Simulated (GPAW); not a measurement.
# SiC (Moissanite 3C) (F-43m) in GPAW: convergence with smearing function

Aim: find how far smearing function must go before the results for SiC (Moissanite 3C) settle, at RPBE. This setting moves, with any that are tied to it; all else stays.

Everything below comes from runs of GPAW 26.7.0. Logs are shortened: lines on timing, memory, paths and dates and some standing lists are left out, and cuts for length are marked. The log counts tension as positive stress, the text compression.

### Step 1. The crystal as given

Symmetry: F-43m, No. 216, cubic system. Conventional cell: a = 4.358 Å, b = 4.358 Å, c = 4.358 Å, α = 90.00°, β = 90.00°, γ = 90.00°. Si (site symmetry -43m) has 4 C at 1.89 Å as nearest neighbours. Around C (site symmetry -43m) lie 4 Si at 1.89 Å.

### Step 2. With smearing function fermi-dirac

run.py

```python
from ase.dft.bandgap import bandgap
from ase.io import read, write
from ase.units import GPa
from gpaw import GPAW, PW

atoms = read('SiC.xyz')

calc = GPAW(mode=PW(800),
            xc='RPBE',
            kpts={'size': (10, 10, 10), 'gamma': True},
            occupations={'name': 'fermi-dirac', 'width': 0.1},
            nbands=11,
            convergence={'density': 1e-05, 'energy': 1e-05},
            maxiter=100,
            txt='gpaw.txt')
atoms.calc = calc
energy = atoms.get_potential_energy()
forces = atoms.get_forces()
stress = atoms.get_stress()
calc.write('gs.gpw')
write('result.traj', atoms)
print(f'Energy: {energy:.6f} eV')
print('Forces (eV/A):')
print(forces.round(4))
print('Stress (GPa):', (stress / GPa).round(3))
print('Fermi level:', round(calc.get_fermi_level(), 4), 'eV')
print(f'Gap: {bandgap(calc)[0]:.4f} eV, direct: {bandgap(calc, direct=True)[0]:.4f} eV')
```

SiC.xyz

```xyz
2
Lattice="0.0000000000 2.1790000000 2.1790000000 2.1790000000 0.0000000000 2.1790000000 2.1790000000 2.1790000000 0.0000000000" Properties=species:S:1:pos:R:3 pbc="T T T"
Si     0.0000000000      0.0000000000      0.0000000000
C      3.2685000000      3.2685000000      3.2685000000
```

Potentials or basis: the program's PAW data sets (release 1.2.1) made for this functional, pw.

Started as:

```sh
> OMP_NUM_THREADS=1 python run.py
```

Run time: 14 s. Hardware: 1 thread of Arm Neoverse V2, shared host; peak memory 0.14 GiB.

Results (log left out):

```yaml
Free_energy: -14.1786 eV
Pressure: 7.8 GPa
Band_gap_on_the_k_mesh: 1.36 eV, indirect (least direct gap 4.55 eV)
```

### Step 3. With smearing function gaussian

Edit run.py of step 2 so:

```diff
@@ -10,3 +10,3 @@
             kpts={'size': (10, 10, 10), 'gamma': True},
-            occupations={'name': 'fermi-dirac', 'width': 0.1},
+            occupations={'name': 'methfessel-paxton', 'order': 0, 'width': 0.1},
             nbands=11,
```

SiC.xyz is that of step 2.

Potentials or basis: the program's PAW data sets (release 1.2.1) made for this functional, pw.

Started as:

```sh
> OMP_NUM_THREADS=1 python run.py
```

Wall time 13 s (1 thread of Arm Neoverse V2, shared host); peak memory 0.14 GiB.

It converged, with:

| Quantity | Value |
| --- | --- |
| Free energy | -14.1786 eV |
| Pressure | 7.8 GPa |
| Band gap on the k mesh | 1.36 eV, indirect (least direct gap 4.55 eV) |

### Step 4. With smearing function marzari-vanderbilt

Edit run.py of step 3 so:

```diff
@@ -10,3 +10,3 @@
             kpts={'size': (10, 10, 10), 'gamma': True},
-            occupations={'name': 'methfessel-paxton', 'order': 0, 'width': 0.1},
+            occupations={'name': 'marzari-vanderbilt', 'width': 0.1},
             nbands=11,
```

SiC.xyz is that of step 3.

Started as:

```sh
> OMP_NUM_THREADS=1 python run.py
```

Wall time 12 s (1 thread of Arm Neoverse V2, shared host); peak memory 0.14 GiB.

Results (log left out):

```
Free energy            : -14.1786 eV
Pressure               : 7.8 GPa
Band gap on the k mesh : 1.36 eV, indirect (least direct gap 4.55 eV)
```

### Step 5. With smearing function methfessel-paxton

Edit run.py of step 4 so:

```diff
@@ -10,3 +10,3 @@
             kpts={'size': (10, 10, 10), 'gamma': True},
-            occupations={'name': 'marzari-vanderbilt', 'width': 0.1},
+            occupations={'name': 'methfessel-paxton', 'width': 0.1, 'order': 1},
             nbands=11,
```

SiC.xyz is that of step 4.

Started as:

```sh
> OMP_NUM_THREADS=1 python run.py
```

Wall time 11 s (1 thread of Arm Neoverse V2, shared host); peak memory 0.14 GiB.

Results (log left out):

```
Free energy            : -14.1785 eV
Pressure               : 7.8 GPa
Band gap on the k mesh : 1.36 eV, indirect (least direct gap 4.55 eV)
```

### Step 6. With smearing function tetrahedron-method

Edit run.py of step 5 so:

```diff
@@ -10,3 +10,3 @@
             kpts={'size': (10, 10, 10), 'gamma': True},
-            occupations={'name': 'methfessel-paxton', 'width': 0.1, 'order': 1},
+            occupations={'name': 'tetrahedron-method'},
             nbands=11,
```

SiC.xyz is that of step 5.

Potentials or basis: the program's PAW data sets (release 1.2.1) made for this functional, pw.

Started as:

```sh
> OMP_NUM_THREADS=1 python run.py
```

It took 12 s on 1 thread of Arm Neoverse V2, shared host; peak memory 0.15 GiB.

Results (log left out):

```yaml
Free_energy: -14.1786 eV
Pressure: 7.8 GPa
Band_gap_on_the_k_mesh: 1.36 eV, indirect (least direct gap 4.55 eV)
```

### Step 7. With smearing function improved-tetrahedron-method

Edit run.py of step 6 so:

```diff
@@ -10,3 +10,3 @@
             kpts={'size': (10, 10, 10), 'gamma': True},
-            occupations={'name': 'tetrahedron-method'},
+            occupations={'name': 'improved-tetrahedron-method'},
             nbands=11,
```

SiC.xyz is that of step 6.

Started as:

```sh
> OMP_NUM_THREADS=1 python run.py
```

Run time: 13 s. Hardware: 1 thread of Arm Neoverse V2, shared host; peak memory 0.15 GiB.

Results (log left out):

```yaml
Free_energy: -14.1786 eV
Pressure: 7.8 GPa
Band_gap_on_the_k_mesh: 1.36 eV, indirect (least direct gap 4.55 eV)
```

### Step 8. With smearing function fixed

Edit run.py of step 7 so:

```diff
@@ -10,3 +10,3 @@
             kpts={'size': (10, 10, 10), 'gamma': True},
-            occupations={'name': 'improved-tetrahedron-method'},
+            occupations={'width': 0.0},
             nbands=11,
```

SiC.xyz is that of step 7.

Potentials or basis: the program's PAW data sets (release 1.2.1) made for this functional, pw.

Started as:

```sh
> OMP_NUM_THREADS=1 python run.py
```

gpaw.txt:

```text
__  _  _
 | _ |_)|_||  |
 |__||  | ||/\| - 26.7.0

Input parameters:
  mode=PW(ecut=800.0),
  convergence={'density': 1e-05, 'energy': 1e-05},
  kpts=MonkhorstPack(size=(10, 10, 10), gamma=True),
  maxiter=100,
  nbands=11,
  occupations=Occupations(width=0.0),
  xc=XC(name='RPBE')

Diagonalizing LCAO Hamiltonian
Converting LCAO to pw mode

                 C

       Si

Atoms  # Å, Bohr magnetons
|   | symbol |        x |        y |        z |    initial magnetic moments |
|---|--------|----------|----------|----------|-----------------------------|
| 0 |     Si | 0.000000 | 0.000000 | 0.000000 | ( 0.0000,  0.0000,  0.0000) |
| 1 |      C | 3.268500 | 3.268500 | 3.268500 | ( 0.0000,  0.0000,  0.0000) |

Unit cell  # Å
| periodic |        x |        y |        z |  lengths |    angles |
|----------|----------|----------|----------|----------|-----------|
|      yes | 0.000000 | 2.179000 | 2.179000 | 3.081571 | 60.000000 |
|      yes | 2.179000 | 0.000000 | 2.179000 | 3.081571 | 60.000000 |
|      yes | 2.179000 | 2.179000 | 0.000000 | 3.081571 | 60.000000 |

Number of symmetries: 24
Symmetry operations  # r_c * U_cc + t_c -> r_c
|    | kind |            matrix            |
|----|------|------------------------------|
|  0 |  E   |  1, 0, 0,  0, 1, 0,  0, 0, 1 |
|  1 |  σ   |  1, 0, 0,  0, 0, 1,  0, 1, 0 |
|  2 |  σ   |  1, 0,-1,  0, 1,-1,  0, 0,-1 |
|  3 |  C3  |  1, 0,-1,  0, 0,-1,  0, 1,-1 |
|  4 |  C3  |  1,-1, 0,  0,-1, 1,  0,-1, 0 |
|  5 |  σ   |  1,-1, 0,  0,-1, 0,  0,-1, 1 |
|  6 |  σ   |  0, 1, 0,  1, 0, 0,  0, 0, 1 |
|  7 |  C3  |  0, 1, 0,  0, 0, 1,  1, 0, 0 |
|  8 |  C2  |  0, 1,-1,  1, 0,-1,  0, 0,-1 |
|  9 |  S4  |  0, 1,-1,  0, 0,-1,  1, 0,-1 |
| 10 |  C3  |  0, 0, 1,  1, 0, 0,  0, 1, 0 |
| 11 |  σ   |  0, 0, 1,  0, 1, 0,  1, 0, 0 |
| 12 |  S4  |  0, 0,-1,  1, 0,-1,  0, 1,-1 |
| 13 |  C3  |  0, 0,-1,  0, 1,-1,  1, 0,-1 |
| 14 |  S4  |  0,-1, 1,  1,-1, 0,  0,-1, 0 |
| 15 |  C2  |  0,-1, 1,  0,-1, 0,  1,-1, 0 |
| 16 |  C3  |  0,-1, 0,  1,-1, 0,  0,-1, 1 |
| 17 |  S4  |  0,-1, 0,  0,-1, 1,  1,-1, 0 |
| 18 |  S4  | -1, 1, 0, -1, 0, 1, -1, 0, 0 |
| 19 |  C3  | -1, 1, 0, -1, 0, 0, -1, 0, 1 |
| 20 |  C3  | -1, 0, 1, -1, 1, 0, -1, 0, 0 |
| 21 |  S4  | -1, 0, 1, -1, 0, 0, -1, 1, 0 |
| 22 |  σ   | -1, 0, 0, -1, 1, 0, -1, 0, 1 |
| 23 |  C2  | -1, 0, 0, -1, 0, 1, -1, 1, 0 |

BZ-sampling:
  Number of BZ points: 1000
  Number of IBZ points: 47

  Monkhorst-Pack size: [10, 10, 10]
  Monkhorst-Pack shift: [0.05, 0.05, 0.05]

K-points  # in reciprocal-cell coordinates
|     |                                coordinates |     weight |
|-----|--------------------------------------------|------------|
|   0 | (  0.00000000,   0.00000000,   0.00000000) | 0.00100000 |
|   1 | (  0.10000000,   0.10000000,   0.00000000) | 0.00600000 |
|   2 | (  0.10000000,   0.10000000,   0.10000000) | 0.00800000 |
|   3 | (  0.20000000,   0.10000000,   0.10000000) | 0.01200000 |
|   4 | (  0.20000000,   0.20000000,   0.00000000) | 0.00600000 |
|   5 | (  0.20000000,   0.20000000,   0.10000000) | 0.02400000 |
|   6 | (  0.20000000,   0.20000000,   0.20000000) | 0.00800000 |
|   7 | (  0.30000000,   0.20000000,   0.10000000) | 0.02400000 |
|   8 | (  0.30000000,   0.20000000,   0.20000000) | 0.02400000 |
|   9 | (  0.30000000,   0.30000000,   0.00000000) | 0.00600000 |
| ... |                                            |            |
|  46 | (  0.50000000,   0.50000000,   0.50000000) | 0.00400000 |

Plane wave coefficients: 1090
Cutoff: 800.0 eV

Spin-components: 1 (collinear spins)
Bands:           11
Projectors:      10
Spin-degeneracy: 2
Datatype:        complex128

Parallelization:
  kpt:    1
  domain: 1
  band:   1

Density:
  Valence electrons: 8.0
  Components: 1
  Grid points: [21 21 21]
  Charge: 0.0  # |e|

Potential:
  Grid points: [21 21 21]

species:
  Si:
    name:    Silicon
    Z:       14.0
    valence: 4
    core:    10
    charge:  0.0  # [|e|]
    compensation charges:
      type: gauss
      rc: 0.33  # [Å]
      lmax: 2
    cutoffs:
      filter: 1.86  # [Å]
      core: 2.06  # [Å]
    projectors
    | kind |    occ | energy [eV] | rcut [Å] |
    |------|--------|-------------|----------|
    |   3s |  2.000 |     -10.793 |    1.058 |
    |   3p |  2.000 |      -4.075 |    1.058 |
    |    s |        |      16.418 |    1.058 |
    |    p |        |      23.136 |    1.058 |
    |    d |        |       0.000 |    1.058 |

    Using partial waves for Si as LCAO basis

  C:
    name:    Carbon
    Z:       6.0
    valence: 4
    core:    2
    charge:  0.0  # [|e|]
    compensation charges:
      type: gauss
      rc: 0.20  # [Å]
      lmax: 2
    cutoffs:
      filter: 1.14  # [Å]
      core: 1.14  # [Å]
    projectors
    | kind |    occ | energy [eV] | rcut [Å] |
    |------|--------|-------------|----------|
    |   2s |  2.000 |     -13.815 |    0.635 |
    |   2p |  2.000 |      -5.254 |    0.635 |
    |    s |        |      13.396 |    0.635 |
    |    p |        |      21.957 |    0.635 |
    |    d |        |       0.000 |    0.635 |

    Using partial waves for C as LCAO basis

Reference energy: -8919.090365  # eV

eigensolver:
  PPCG
  Converge bands: occupied
  niter=2

density mixing:
  MSR1-Mixer
  Pratt-step length: 0.05
  Maximum mixing coefficient: 0.75
  Old densities: 10
  SVD Regularization: 0.005
  Good broyden scale: 1.0
  Trust region scale: 1.0
  Backstep threshold: 4.0
  History deletion threshold: 6.0
  Fourier metric: weight=20.0, sigma=0.015

occupation numbers:
  # Zero width

poisson solver:
  ecut: 6400.0  # eV

xc functional:
  name: RPBE with 2 nearest neighbor stencil

convergence criteria:
- Maximum integral of absolute [dens]ity change: 1e-05 electrons / valence electron
- Maximum [total energy] change in last 3 cyles: 1e-05 eV / valence electron
- Maximum integral of absolute [eigenst]ate change: 4e-08 eV^2 / valence electron
maximum number of iterations: 100

SCF iterations
|iter     | |      energy | eigst |  dens |
|---------|-|-------------|-------|-------|
|iter:   1| |  -15.732806 | -0.14 |       |
|iter:   2| |  -15.370677 | -2.43 | -0.57 |
|iter:   3| |  -14.163719 | -0.88 | -0.61 |
|iter:   4| |  -14.173989 | -2.91 | -1.32 |
|iter:   5| |  -14.178457 | -3.40 | -1.68 |
|iter:   6| |  -14.178540 | -5.28 | -2.71 |
|iter:   7| |  -14.178550 | -6.43 | -3.22 |
|iter:   8| |  -14.178551c| -7.90c| -4.07 |
|iter:   9| |  -14.178551c| -7.84c| -4.93 |
|iter:  10| |  -14.178551c| -8.72c| -5.52c|

Converged in 10 steps
Energy contributions relative to reference atoms: (reference = -8919.090365)

Energy contributions:
  Kinetic:          16.709750
  Coulomb:         -14.078221
  Zero:             -0.014104
  External:          0.000000
  Xc:              -16.795975
  Entropy:           0.000000
  Spinorbit:         0.000000
  ----------------------------
  Free energy:     -14.178551
  Extrapolated:    -14.178551

dipole moment: (-8.052572, -8.052572, -8.052572)  # |e|*Ang

Fermi level: 9.029
Eigenvalues  # (at kpt = [0.000, 0.000, 0.000])
| band index |      eig [eV] | occ [0-2] |
|------------|---------------|-----------|
|          0 |        -7.095 |     2.000 |
|          1 |         8.351 |     2.000 |
|          2 |         8.351 |     2.000 |
|          3 |         8.351 |     2.000 |
|          4 |        14.605 |     0.000 |
|          5 |        15.688 |     0.000 |
|          6 |        15.688 |     0.000 |
|          7 |        15.688 |     0.000 |
|          8 |        22.858 |     0.000 |
|          9 |        22.858 |     0.000 |
|         10 |        25.023 |     0.000 |

Gap: 1.358 eV
Transition (v -> c):
  (s=0, k=0, n=3, [0.00, 0.00, 0.00]) -> (s=0, k=41, n=4, [0.50, 0.50, 0.00])
Direct/indirect transitions are different
Direct gap: 4.554 eV
Transition at: (s=0, k=41, n=3, [0.50, 0.50, 0.00])

Forces  # eV/Ang
|        x |       y |       z |
|----------|---------|---------|
|  0.00000 | 0.00000 | 0.00000 |  # Si   0
| -0.00000 | 0.00000 | 0.00000 |  # C    1

Stress tensor  # eV/Ang^3
|         x |         y |         z |
|-----------|-----------|-----------|
| -0.048740 |  0.000000 |  0.000000 |
|  0.000000 | -0.048740 |  0.000000 |
|  0.000000 |  0.000000 | -0.048740 |

# Writing to gs.gpw (mode='')
```

Run time: 12 s. Hardware: 1 thread of Arm Neoverse V2, shared host; peak memory 0.14 GiB.

What came out:

* Free energy: -14.1786 eV
* Pressure: 7.8 GPa
* Band gap on the k mesh: 1.36 eV, indirect (least direct gap 4.55 eV)

### Step 9. Result

```tsv
smearing function	energy less the tightest run, at zero smearing (meV/atom)	SCF cycles	CPU time (s)	peak memory (GiB)
fermi-dirac	0.00	10	14	0.14
gaussian	0.00	10	13	0.14
marzari-vanderbilt	0.00	10	12	0.14
methfessel-paxton	0.01	10	11	0.14
tetrahedron-method	0.00	10	12	0.15
improved-tetrahedron-method	0.00	10	13	0.15
fixed	0.00	10	12	0.14
```

Against the tightest run, the energy stays within 1 meV/atom from fermi-dirac on. The tightest run that finished is the yardstick and may itself not be fully converged.
